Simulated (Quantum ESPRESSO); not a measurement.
SiO2:

```
CELL_PARAMETERS angstrom
3.97557 2.29530 2.61654
-3.97557 2.29530 2.61654
0.00000 -4.59060 2.61654
ATOMIC_POSITIONS crystal
Si 0.28433 0.50000 0.71567
Si 0.50000 0.71567 0.28433
Si 0.71567 0.28433 0.50000
O 0.33352 0.66648 0.00000
O 0.66648 0.00000 0.33352
O 0.00000 0.33352 0.66648
O 0.69051 0.50000 0.30949
O 0.50000 0.30949 0.69051
O 0.30949 0.69051 0.50000
```

The cell comes from a database or a generator and needn't be the stable form of this composition.

* Program: Quantum ESPRESSO 7.5
* Task: Berry-phase polarisation
* Functional: WC
* Potentials or basis: SG15 PBE 1.2
* Cutoff: 1197 eV
* Density cutoff: 4789 eV
* k mesh: 3 × 3 × 3
* Occupations: fermi-dirac, width 0.05 eV
* Spin: no spin polarisation
* Mixing beta: 0.5
* Most SCF iterations: 120
* SCF threshold: 1.8e-09 Ry
* k points per string: 8 × 8 × 8

The cell and the atoms were relaxed first, to 16.42 Å³/atom (a = 5.342 Å, b = 5.342 Å, c = 5.342 Å, α = 97.77°, β = 97.77°, γ = 97.77°), and the response was taken there.

The first run showed a gap, so the response started from a second, tighter run with fixed occupations.

Q: What formal polarisation does the Berry-phase calculation give along the three lattice vectors?

A: 0.579, 0.579, 0.579 C/m², each defined up to a quantum of 1.158, 1.158, 1.158 C/m², that is 0.500, 0.500, 0.500 of the quanta. A formal value alone isn't measurable: only its change along an insulating path is.

Berry phases in units of 2π:
```csv
direction,ionic,electronic,their sum is defined modulo
a1,1.000,0.000,2
a2,1.000,0.000,2
a3,1.000,0.000,2
```

Caveat: the potentials were made for another functional, which shifts forces and pressure.

Run time: the Quantum ESPRESSO run behind this (9 atoms in its input) took 14 min of wall time on one thread of Arm Neoverse V2. The host was shared, so the time is rough.
